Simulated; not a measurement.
**What settings do to one calculation: V started on a Ga site in wurtzite GaAs, 16 atoms, charge 0**

unnamed code (PAW, plane waves), atoms fixed. The base input:

```yaml
crystal:
  lattice:
    - [7.977850, 0.000000, 0.000000]
    - [-0.000001, 6.909022, 0.000000]
    - [0.000000, 0.000000, 6.570477]
  atoms:
    - { symbol: Ga, position: [0.996021, 0.334426, 0.994576] }
    - { symbol: Ga, position: [0.497313, 0.328393, 0.006777] }
    - { symbol: Ga, position: [0.252065, 0.825977, 0.999073] }
    - { symbol: Ga, position: [0.755862, 0.831318, 0.000218] }
    - { symbol: Ga, position: [0.253569, 0.171360, 0.499886] }
    - { symbol: Ga, position: [0.007596, 0.662828, 0.508230] }
    - { symbol: Ga, position: [0.747221, 0.167379, 0.501336] }
    - { symbol: V, position: [0.502577, 0.662956, 0.494760] }
    - { symbol: As, position: [0.993822, 0.338047, 0.369876] }
    - { symbol: As, position: [0.499900, 0.330911, 0.361151] }
    - { symbol: As, position: [0.247819, 0.825829, 0.373606] }
    - { symbol: As, position: [0.753588, 0.836514, 0.364688] }
    - { symbol: As, position: [0.253705, 0.164241, 0.869200] }
    - { symbol: As, position: [0.997668, 0.665605, 0.874383] }
    - { symbol: As, position: [0.749402, 0.169812, 0.877542] }
    - { symbol: As, position: [0.495222, 0.668901, 0.864514] }
kpoints:
  mp_grid: { grid: [2, 2, 2], shift: [0.5, 0.5, 0.5] }
hamiltonian:
  xc: pbesol
scf:
  occupations: { method: fermi_dirac, width: 0.01 }
output:
  forces: true
  eigenvalues: true
  stress: true
  populations: true
```

Command:

```sh
dft run in.yaml --threads 7 --pin off --max-ram 13300MiB --runs-dir r --events-out ev --progress --plain
```

It converged in 17 iterations and 7.7 s of wall time on 7 threads of a Neoverse-V2 processor, on a host shared with other runs; peak host memory 1.4 GiB; largest force component 1.24 eV/Å, pressure 0.12 GPa. The cutoff was the default, 420 eV. The base isn't a converged reference: it has few k points, and its atoms are unrelaxed. Each run below changes the keys shown and caps the iterations.

```csv
run,changed,ending,iterations,free energy less the base (meV per atom),rms change of forces (eV/Å),change of pressure (GPa),"wall time (s, shared host)"
1,"ecutwfc 480 eV, max_iter 6, ecutrho_ratio 8",not converged,–,–,–,–,–
2,"dr2_threshold 1e-12, max_iter 50",converged,25,0.0,0.000,0.00,8.6 CPU
3,"dispersion rvv10, max_iter 70",refused,–,–,–,–,–
5,"xc_grid 1 (2 is the default), ecutwfc 550 eV, max_iter 70",converged,17,-1.0,0.000,0.00,9.1 CPU
6,"n_extra_bands 0, max_iter 60",refused,–,–,–,–,–
```

Runs lost to time or memory, or doubtful for a known weakness of the program, are left out.

Task: Which changes leave the result alone, and which of the same physical model moves the forces most?

Result: The forces move by under 0.002 eV/Å in runs 2, 5. Among the runs with the same functional, charge and dispersion term, none moves them by over 0.01 eV/Å.

Task: Why did some runs give no result?

Result: - run 1: did not converge after 6 iterations: dr2 = 1.36e-2 (threshold 1.00e-7), under the density mixer `msr1`, which `scf.mixing.algorithm: auto` chose by the deck's other keys (type `scf.mixing.algorithm: msr1` to keep it);
- run 3: inconsistent input (hamiltonian.dispersion, hamiltonian.xc): `dispersion: rvv10` has no transferable b for PBE exchange — Sabatini et al. (2013) fitted b=6.3 to rPW86, and the PBE refits of Peng & Perdew (2017) are task-dependent (b=6.6 S22 / b=10.0 layered). …
- run 6: inconsistent input (scf.n_extra_bands, scf.occupations.method): n_bands = 112 leaves no empty band above the 112 bands per channel that the deck's 224 electrons occupy, and the occupations search for the Fermi level (a smearing at a finite width, or …
